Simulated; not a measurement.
Defect calculation, host AlGaN2

Method: DFT PBE, scalar-relativistic, plane waves, PAW. Run with 420 eV cutoff, 2×2×2 k-mesh, shifted by half a step, Gaussian smearing of 0.01 eV, collinear spin.

Host crystal, relaxed:

```
CELL_PARAMETERS angstrom
3.17222 0.00000 0.00000
-1.58611 2.74722 0.00000
0.00000 0.00000 5.14278
ATOMIC_POSITIONS crystal
Al 0.00000 0.00000 0.99930
Ga 0.66667 0.33333 0.49727
N 0.66667 0.33333 0.11166
N 0.00000 0.00000 0.62817
```

Supercell of 36 atoms, rows in host cell vectors: 1 2 -1; 1 -1 -1; -2 -1 -1. Atoms relax at the host's cell, keeping the symmetry that the supercell leaves at the site. The cell is small, so energies carry finite-size errors of tenths of an eV. The host's Kohn–Sham gap is 2.69 eV. Atoms are taken from and returned to the elements' standard states. Charged cells are corrected for image charges with the computed static dielectric tensor (mean 9.7) and aligned with the host's potential at far atoms (alignment terms reach 0.18 eV; the program doubts the alignment in some charges, where it is up to 0.18 eV). No band-filling term is added, and the Fermi level counts from the host's valence band top.

The defect is a foreign atom on an Al site at (0.000, 0.000, 0.999) of the host cell.

| charge | E_f at the valence band top (eV) | over the neutral state (eV) | moment (μB) | largest move (Å) | atoms near the site |
| --- | --- | --- | --- | --- | --- |
| +1 | 5.90 | 0.02 | 1.50 | 0.07 | 1 N at 1.96 Å, 3 N at 1.99 Å |
| 0 | 5.87 | 0.00 | 2.00 | 0.09 | 1 N at 1.98 Å, 3 N at 2.02 Å |
| -1 | 6.85 | 0.98 | 1.00 | 0.13 | 1 N at 2.00 Å, 3 N at 2.06 Å |

Among the charges computed the stable one is 0 at the valence band top, changing to -1 at 0.98 eV. In charge +1 the extra carrier would gain by moving to a band edge of the host, so it isn't bound in the gap. In charge +1, -1 the cell has partly filled bands: a level of the defect may be part filled, the carrier may sit in the host's bands, or levels may cross between the k points, so transitions that involve it are doubtful. Without the alignment that the program doubts, the level (+1/0) would lie at 0.02 eV, inside the gap, so these runs don't decide whether the defect changes charge there. Fractional moments come from partly filled bands of the small cell.

Problem. Which element is it? Judge by the nearest distance in charge 0 and covalent radii.
A. F
B. Cs
C. Cu
D. Pb
E. Tl

Solution. C. The nearest neighbour is N at 1.98 Å, and the summed covalent radii with N are 3.15 Å for Cs, 2.03 Å for Cu, 1.28 Å for F, 2.17 Å for Pb, 2.16 Å for Tl, so Cu fits best. Bonds can miss such sums by a tenth of an ångström or more.

Time and hardware: 8 of the runs behind this took 1.9 s to 1.9 min of wall time each (median 18 s), on 1 to 4 threads of Arm Neoverse V1 (where recorded). Among them: PBE single point, 8.2 s on 4 threads; PBE relaxation (3 runs), 86 s to 1.9 min each on 4 threads. Launch command of the longest: `dft run input.yaml --threads 4 --pin off --max-ram 6144MiB --backend cpu --events-out ev --progress --plain --runs-dir out`. The times give a sense of scale, and aren't a controlled comparison. Some machines were shared with other jobs. The program was a development build.
